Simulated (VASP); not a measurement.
# Sc2C (P-3m1) in VASP: a series of runs, part 2 of 2

VASP 6.6.1. The steps go on from the part before.

## (3) Relaxation of the atoms, vdW-DF2 (atoms moved at random, drawn with an rms of 0.05 Å)

Input file INCAR:

```
PREC     = Accurate       # precision mode
ENCUT    = 520            # plane-wave cutoff, eV
EDIFF    = 1E-6           # SCF threshold, eV
ISMEAR   = 0              # smearing method
SIGMA    = 0.1            # smearing width, eV
LREAL    = False          # projectors in reciprocal space
LASPH    = True           # aspherical terms in the spheres
NELM     = 80             # most SCF steps
ALGO     = Normal         # electronic algorithm
ISIF     = 2              # what is computed and relaxed
LWAVE    = False          # write WAVECAR
LCHARG   = False          # write CHGCAR
GGA      = ML             # functional
LUSE_VDW = True         
AGGAC    = 0.0          
ZAB_VDW  = -1.8867      
IBRION   = 2              # ionic algorithm
NSW      = 40             # ionic steps
EDIFFG   = -0.02          # ionic threshold
```

Input file KPOINTS:

```
regular mesh
0
Gamma
  9 9 5
```

Input file POSCAR:

```
Sc2C
1.0
    3.3328371529      0.0000000000      0.0000000000
   -1.6664185764      2.8863216411      0.0000000000
    0.0000000000      0.0000000000      5.6498681600
Sc C
2 1
Selective dynamics
Direct
    0.3347380000      0.6727050000      0.2734190000  F F F
    0.6643870000      0.3217890000      0.7083480000  T T T
    0.0028860000      0.0052960000      0.4942880000  T T T
```

Potentials or basis: VASP PAW PBE potentials, release 54 (Sc_sv, C).

Started as:

```console
$ cat potpaw_PBE.54/Sc_sv/POTCAR potpaw_PBE.54/C/POTCAR > POTCAR
$ mpirun -np 1 vasp_std > vasp.out
```

The run converged. Its results:

```yaml
Free_energy: -15.3890 eV
Energy_gained_by_relaxing: 6.3 meV/atom
Ionic_steps: 9
Pressure_after_relaxing: 1.9 GPa
Band_gap_on_the_k_mesh: none (metal or under the smearing width)
```

Stress tensor (GPa, compression positive):
```
 2.45  0.00 -0.02
 0.00  2.44  0.08
-0.02  0.08  0.72
```

Step by step:
| step | energy change (eV) | largest force (eV/Å) | pressure (GPa) |
| --- | --- | --- | --- |
| 1 | 0.0000 | 0.5885 | 3.31 |
| 2 | -0.0134 | 0.2611 | 2.60 |
| 3 | -0.0161 | 0.1676 | 2.15 |
| 4 | -0.0161 | 0.1625 | 2.11 |
| 5 | -0.0173 | 0.1284 | 2.06 |
| 6 | -0.0184 | 0.0648 | 1.95 |
| 7 | -0.0187 | 0.0504 | 1.90 |
| 8 | -0.0188 | 0.0450 | 1.81 |
| 9 | -0.0189 | 0.0243 | 1.87 |

Final structure:
```cif
data_structure
_symmetry_space_group_name_H-M 'P 1'
_symmetry_Int_Tables_number 1
_cell_length_a 3.3328
_cell_length_b 3.3328
_cell_length_c 5.6499
_cell_angle_alpha 90.000
_cell_angle_beta 90.000
_cell_angle_gamma 120.000
_cell_volume 54.35
loop_
_atom_site_label
_atom_site_type_symbol
_atom_site_fract_x
_atom_site_fract_y
_atom_site_fract_z
_atom_site_occupancy
Sc1 Sc 0.33474 0.67270 0.27342 1
Sc2 Sc 0.66778 0.33810 0.71762 1
C1 C 0.00136 0.00550 0.49583 1
```

Levels at points of the mesh, in eV from the Fermi level:
| k point | band 10 | band 11 | band 12 | band 13 | band 14 | band 15 | band 16 | band 17 |
| --- | --- | --- | --- | --- | --- | --- | --- | --- |
| (0.00, 0.00, 0.00) | -3.54 | -2.20 | -1.29 | -1.29 | 1.64 | 1.82 | 1.83 | 2.41 |

Caveat: the PAW data sets were made with another functional, which shifts forces and pressure a little.

## (4) Single point, r2SCAN0

Input file POSCAR:

```
Sc2C
1.0
    3.3328371529      0.0000000000      0.0000000000
   -1.6664185764      2.8863216411      0.0000000000
    0.0000000000      0.0000000000      5.6498681600
Sc C
2 1
Direct
    0.3333333333      0.6666666667      0.2824363300
    0.6666666667      0.3333333333      0.7175636700
    0.0000000000      0.0000000000      0.5000000000
```

Input file INCAR.step1:

```
PREC = Accurate
ENCUT = 520
EDIFF = 1E-5
ISMEAR = 0
SIGMA = 0.01
LREAL = False
LASPH = True
NELM = 60
ALGO = Normal
ISIF = 2
LWAVE = True
LCHARG = False
GGA = PE
```

Input file INCAR.step2:

```
PREC = Accurate
ENCUT = 520
EDIFF = 1E-6
ISMEAR = 0
SIGMA = 0.01
LREAL = False
LASPH = True
NELM = 60
ALGO = Normal
ISIF = 2
LWAVE = False
LCHARG = False
METAGGA = R2SCAN
LHFCALC = True
AEXX = 0.25
LMIXTAU = True
PRECFOCK = Normal
HFRCUT = -1
ISTART = 1
```

Input file KPOINTS:

```
Automatic mesh
0
Gamma
  5 5 3
```

Potentials or basis: VASP PAW PBE potentials, release 64 (Sc_sv, C).

Started as:

```console
$ cat potpaw_PBE.64/Sc_sv/POTCAR potpaw_PBE.64/C/POTCAR > POTCAR
$ cp INCAR.step1 INCAR
$ mpirun -np 1 vasp_std > vasp.out
$ cp INCAR.step2 INCAR
$ mpirun -np 1 vasp_std > vasp.out
```

OUTCAR:

```text
PREC = Accurate
   ENCUT = 520
   EDIFF = 1E-6
   ISMEAR = 0
   LREAL = False
   LASPH = True
   NELM = 60
   ISIF = 2
   METAGGA = R2SCAN
   LHFCALC = True
   AEXX = 0.25
   PRECFOCK = Normal
   ISTART = 1

 ion  position               nearest neighbor table
   1  0.333  0.667  0.282-   3 2.28   3 2.28   3 2.28   2 3.12   2 3.12   2 3.12
   2  0.667  0.333  0.718-   3 2.28   3 2.28   3 2.28   1 3.12   1 3.12   1 3.12
   3  0.000  0.000  0.500-   1 2.28   2 2.28   1 2.28   2 2.28   2 2.28   1 2.28

  LATTYP: Found a hexagonal cell.
 ALAT       =     3.3328371529
 C/A-ratio  =     1.6952127874

  Lattice vectors:

 A1 = (   3.3328371529,   0.0000000000,   0.0000000000)
 A2 = (  -1.6664185764,   2.8863216411,   0.0000000000)
 A3 = (   0.0000000000,   0.0000000000,   5.6498681600)

Analysis of symmetry for initial positions (statically):
=====================================================================
 Subroutine PRICEL returns:
 Original cell was already a primitive cell.

 Routine SETGRP: Setting up the symmetry group for a
 hexagonal supercell.

[... 164 lines left out ...]

 E-fermi :   4.3194     XC(G=0):  -8.4376

 val. band max:        4.2183578012   @ k =   0.0000   0.4000   0.3333
 cond. band min:       4.7394219904   @ k =   0.4000   0.0000   0.3333
 fundamental gap:      0.5210641892
 Fermi energy:         4.3193693361

 k-point     1 :       0.0000    0.0000    0.0000
  band No.  band energies     occupation
      1     -51.1025      2.00000
      2     -51.0375      2.00000
      3     -27.7423      2.00000
      4     -27.3724      2.00000
      5     -27.3724      2.00000
      6     -27.3207      2.00000
[... 217 lines left out ...]
      4     -27.6638      2.00000
      5     -27.5579      2.00000
      6     -27.4744      2.00000
[... 9 lines left out ...]
     16       7.4635      0.00000
     17       8.3721      0.00000

------------------------ aborting loop because EDIFF is reached ----------------------------------------

  FORCE on cell =-STRESS in cart. coord.  units (eV):
  Direction    XX          YY          ZZ          XY          YZ          ZX
  --------------------------------------------------------------------------------------
  -------------------------------------------------------------------------------------
  Total       -0.4324816     -0.4324816     -0.3570974     -0.0000000      0.0000000     -0.0000000
  in kB      -12.7491463    -12.7491463    -10.5268926     -0.0000000      0.0000000     -0.0000000
  external PRESSURE =     -12.0083951 kB  Pullay stress =       0.0000000 kB

 VOLUME and BASIS-vectors are now :
 -----------------------------------------------------------------------------
  energy-cutoff  :      520.00
  volume of cell :       54.35
      direct lattice vectors                 reciprocal lattice vectors
     3.332837153  0.000000000  0.000000000     0.300044663  0.173230867  0.000000000
    -1.666418576  2.886321641  0.000000000     0.000000000  0.346461734  0.000000000
     0.000000000  0.000000000  5.649868160     0.000000000  0.000000000  0.176995281

 POSITION                                       TOTAL-FORCE (eV/Angst)
 -----------------------------------------------------------------------------------
     -0.00000      1.92421      1.59573         0.000000     -0.000000      0.419053
      1.66642      0.96211      4.05414        -0.000000      0.000000     -0.419053
      0.00000      0.00000      2.82493         0.000000      0.000000      0.000000
 -----------------------------------------------------------------------------------
    total drift:                                0.000002      0.000002     -0.000003

  FREE ENERGIE OF THE ION-ELECTRON SYSTEM (eV)
  ---------------------------------------------------
  free  energy   TOTEN  =       -37.7040816474 eV

  energy  without entropy=      -37.7040816474  energy(sigma->0) =      -37.70408165
```

OUTCAR.step1:

```text
PREC = Accurate
   ENCUT = 520
   EDIFF = 1E-5
   ISMEAR = 0
   LREAL = False
[... 453 lines left out ...]
     -0.00000      1.92421      1.59573         0.000000     -0.000000      0.100141
      1.66642      0.96211      4.05414         0.000000      0.000000     -0.100141
      0.00000      0.00000      2.82493        -0.000000      0.000000      0.000000
 -----------------------------------------------------------------------------------
    total drift:                                0.000000     -0.000000      0.000000

  FREE ENERGIE OF THE ION-ELECTRON SYSTEM (eV)
  ---------------------------------------------------
  free  energy   TOTEN  =       -22.9999397775 eV

  energy  without entropy=      -22.9999397775  energy(sigma->0) =      -22.99993978
```

Hardware: 1 thread of Intel Xeon 6975P-C (Granite Rapids), shared host.

Results:

| Item | Value |
| --- | --- |
| Free energy | -37.7041 eV |
| Pressure | -1.2 GPa |
| Largest force | 0.419 eV/Å |
| Band gap on the k mesh | none (metal or under the smearing width) |

Forces in eV/Å, atoms in the order of the input:
```
Sc   0.000  0.000  0.419
Sc   0.000  0.000 -0.419
C    0.000  0.000  0.000
```

Caveat: the k mesh is coarse (spacing up to 0.44 Å⁻¹), so the values aren't converged, least of all with exact exchange; the PAW data sets were made with another functional, which shifts forces and pressure a little.
